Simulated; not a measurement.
CrRe3: a fit and a missing row

CrRe3, Pm-3m, a = 3.852 Å. The structure is a Materials Project entry; whether it is the stable form wasn't checked. The program: PBE, PAW, 420 eV, Γ-centred 12×12×12 mesh on 4 atoms, Gaussian smearing 0.10 eV; no spin polarisation. Symmetry fixes shape and atoms, so the cell is only scaled; pressure is positive in compression.

```tsv
V (Å³/atom)	P (GPa)
12.579	55.80
13.008	38.32
13.437	23.43
13.865	10.76
14.294	0.00
14.723	-9.14
15.152	-16.91
15.724	?
```

Task: Take V0 = 14.294 Å³/atom, fit the third-order Birch–Murnaghan form to the other rows, and predict the missing pressure.

Result: With the Eulerian strain f = ½[(V0/V)^(2/3) − 1] and y = P/[3f(1 + 2f)^(5/2)], the form is the line y = B0 + 1.5 B0 (B0′ − 4) f. Rows (f, y): 0.04447, 338.0; 0.03243, 336.6; 0.02104, 334.9; 0.01026, 332.3; -0.00976, 327.9; -0.01906, 325.9. Means f = 0.01323, y = 332.60; Σ(Δf)² = 0.002986, ΣΔfΔy = 0.5887; the slope is their ratio. y = 330.0 + 197.2 f GPa, so B0 = 330.0 GPa and B0′ = 4 + 2 × (197.2)/(3 × 330.0) = 4.40. At V = 15.724, f = -0.03079, y = 323.93 and P = -25.53 GPa. The run gave -25.46 GPa, so the fit is 0.07 GPa too low, within twice the rms miss on the fitted rows (0.06 GPa). The form still works here, 22 % of the fitted range beyond its end.

Spin polarisation was left out, and a magnetic state may lie lower. Spin–orbit coupling is left out, which can shift energies with elements as heavy as these.

Cost: 8 runs of about 1.6 core-minutes in all, on Arm Neoverse V2 (shared hosts).